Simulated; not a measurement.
Single points with r2SCAN, PAW, spin-restricted, at the geometries given.

**Question.** Rank them by pressure, from most stretched to most compressed.
A.
LiNbO3 (500 eV, 6×6×6 mesh on the cell that ran, as a rule the primitive one, methfessel-paxton 0.0136 eV)
Space group R3c:H (No. 161). a = 5.215 Å, b = 5.215 Å, c = 14.048 Å, α = 90.00°, β = 90.00°, γ = 120.00°
| atom | site | symmetry | x | y | z |
| --- | --- | --- | --- | --- | --- |
| Nb | 6a | 3. | 0.6667 | 0.3333 | 0.3333 |
| O | 18b | 1 | 0.0096 | 0.3812 | 0.2696 |
| Li | 6a | 3. | 0.6667 | 0.3333 | 0.0530 |
B.
Bi3AsS3 (500 eV, 6×6×6 mesh on the cell that ran, as a rule the primitive one, fermi-dirac 0.0119 eV)
```cif
data_structure
_symmetry_space_group_name_H-M 'R3m:H'
_symmetry_Int_Tables_number 160
_cell_length_a 9.8137
_cell_length_b 9.8137
_cell_length_c 7.1693
_cell_angle_alpha 90.000
_cell_angle_beta 90.000
_cell_angle_gamma 120.000
_cell_volume 597.96
loop_
_atom_site_label
_atom_site_type_symbol
_atom_site_symmetry_multiplicity
_atom_site_Wyckoff_symbol
_atom_site_fract_x
_atom_site_fract_y
_atom_site_fract_z
_atom_site_occupancy
Bi1 Bi 9 b 0.12897 0.25793 0.86673 1
As1 As 3 a 0.00000 0.00000 0.44580 1
S1 S 9 b 0.12133 0.24267 0.30967 1
```
C.
Ge2TePt2 (500 eV, 8×8×3 mesh on the cell that ran, as a rule the primitive one, fermi-dirac 0.1 eV)
```
Ge Te Pt
1.0
     4.41448    0.00000    0.00000
     0.00000    4.41448    0.00000
     0.00000    0.00000   10.89345
Ge Te Pt
4 2 4
Direct
  0.25000 0.25000 0.36800
  0.75000 0.75000 0.63200
  0.75000 0.25000 0.00000
  0.25000 0.75000 0.00000
  0.25000 0.25000 0.74900
  0.75000 0.75000 0.25100
  0.25000 0.25000 0.10800
  0.75000 0.75000 0.89200
  0.75000 0.25000 0.50000
  0.25000 0.75000 0.50000
```

**Answer.** A (-7.2 GPa), C (-5.6 GPa), B (-4.3 GPa).

Origins: LiNbO3, a database entry at a rescaled volume; Bi3AsS3, a known structure type with other elements, at an estimated volume; Ge2TePt2, a known structure type with other elements, at an estimated volume. Caveats for one or more cells: many states at the Fermi level without spin polarisation, so a magnetic state may lie lower.

Time and hardware: 3 timed runs behind this (inputs of 7 to 10 atoms) took 71 s to 2.6 min of wall time each, on one thread (processor not recorded). The program was a development build.
